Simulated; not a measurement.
Runs of the program on Ga2O3. The typed cell holds 10 atoms: a = 5.282 Å, b = 5.069 Å, c = 5.559 Å, α = 62.66°, β = 59.82°, γ = 57.09°.

```tsv
task	level	spin	cell	k mesh	cutoff (eV)	points for each segment of the path	gap on the mesh (eV)	pressure (GPa)	largest force (eV/Å)
band structure	LDA	SOC, no magnetisation	as given	7 × 7 × 6	420	10	(a)	-13.5	4.53
single point	PBE	off	as given	7 × 7 × 6	300	-	1.39	(d)	5.43
single point	PBE	off	as given	5 × 5 × 4	420	-	1.48	(c)	4.97
relaxation of cell and atoms	r2SCAN	off	relaxed	7 × 7 × 6	500	-	3.55	0.0	-
band structure	PBEsol	SOC, no magnetisation	as given	7 × 7 × 6	420	10	(b)	-7.4	4.79
```

Alike in all rows: potentials or basis built-in PAW; smearing fermi-dirac 0.05 eV.

Task: Fill in the values left out.

Result: (a) 1.37; (b) 1.38; (c) -0.6; (d) -1.5.

Caveats: forces of over 1 eV/Å show positions far from the minimum, so gaps and moduli don't describe the material at rest (some runs); the PAW data sets come from PBE, with cores solved anew for the run's functional, which leaves a small shift of forces and pressure (some runs); odd divisions of the mesh miss points on the zone boundary, where band edges often lie, so the gap on the mesh can be too wide (some runs); the pressure holds a Pulay correction of +31.1 GPa for the finite cutoff (some runs); the cutoff lies under the one recommended for these potentials (some runs); the plane-wave basis is chosen anew once the cell has moved, so the energies of steps on either side of that aren't comparable (some runs).

A k mesh can miss the band edges, and rows without SOC leave out spin-orbit coupling on Ga.

Wall time of the runs with 10 atoms in the input: PBE single point (2 runs), 4.7 to 12 s each; PBEsol band structure with spin-orbit coupling, 2.5 min; LDA band structure with spin-orbit coupling, 2.8 min; r2SCAN cell relaxation, 4.1 min. They ran on 4 threads of Intel Xeon Platinum 8375C (Ice Lake). This isn't a like-for-like benchmark. The hosts were shared, so the times are rough. The program was a development build.
